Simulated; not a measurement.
A plane-wave DFT run (scalar-relativistic PAW potentials unless the input names others): input and command.

```yaml
crystal:
  lattice:
    - [-2.2885863232, 2.2885863232, 3.4312035193]
    - [2.2885863232, -2.2885863232, 3.4312035193]
    - [2.2885863232, 2.2885863232, -3.4312035193]
  atoms:
    - { symbol: B, position: [0.7484896675, 0.2480185189, 0.4965081864] }
    - { symbol: As, position: [-0.0012365323, 0.0040918124, 0.0028552801] }
    - { symbol: O, position: [0.4108634447, 0.276805703, 0.44596959] }
    - { symbol: O, position: [0.6921806974, 0.1218637679, 0.1009124561] }
    - { symbol: O, position: [0.8827568634, 0.9931448095, 0.5856395202] }
    - { symbol: O, position: [0.021010024, 0.5903630247, 0.8564667683] }
basis:
  ecutwfc: 420
kpoints:
  mp_grid: { grid: [8, 8, 8] }
hamiltonian:
  xc: pbe
scf:
  occupations: { method: gaussian, width: 0.05 }
  max_iter: 3
output:
  forces: true
  eigenvalues: true
  stress: true
```

```bash
dft run input.yaml --threads 2 --pin off --max-ram 5120MiB --backend cpu --events-out ev --progress --plain --runs-dir out
```

Abridged log:
```
Basis set: ecut = 420 eV, 1387 PW (Γ), exchange–correlation on 64×64×64 points (8 copies of the dense FFT grid, shifted against one another)
Bands: 27, of which v1, the nominal top of the filled ones, is band 21 counted from 1 (20 counted from 0)
Symmetry: 1 space group operations
k-points: 260 of 512 (time reversal used)
SCF iter   1: F=—  HF=-7281.869585 eV  |F-HF|=—  |Δ(HF+E_count)|=         —  Δρ=1.67e-3  dr2=6.96e-4  ethr=1.77e-3  ⟨swp⟩=6.0  Hψ=70168  notcnv=0
SCF iter   2: F=—  HF=-7281.870905 eV  |F-HF|=—  |Δ(HF+E_count)|=   1.32e-3  Δρ=9.31e-4  dr2=2.52e-4  ethr=1.66e-6  ⟨swp⟩=4.4  Hψ=36044  notcnv=0
SCF iter   3: F=—  HF=-7281.871261 eV  |F-HF|=—  |Δ(HF+E_count)|=   3.56e-4  Δρ=5.31e-4  dr2=1.16e-4  ethr=6.01e-7  ⟨swp⟩=4.0  Hψ=33859  notcnv=0
```

**Question.** What should be changed?

**Answer.** The fault is too few SCF iterations (scf.max_iter: not typed → 3, the first being the value of the sound run). Setting it back cures it. The log, from which this was withheld above, says: «Error: did not converge after 3 iterations: dr2 = 1.16e-4 (threshold 1.00e-7), under the density mixer `msr1`, which `scf.mixing.algorithm: auto` chose by the deck's other keys (type `scf.mixing.algorithm: msr1` to keep it); raise `scf.max_iter`, which need not help a stalled SCF, or adjust the mixing (`scf.mixing`) or, under a smearing, its width (`scf.occupations.width` …» The run stopped without converging. A reference run from the same start on usual settings converged with pressure -0.63 GPa, largest force 0.304 eV/Å, gap on the mesh 4.30 eV.

The run took 28 s on 2 threads of Arm Neoverse V1, with other jobs on the host, peak memory 0.59 GiB.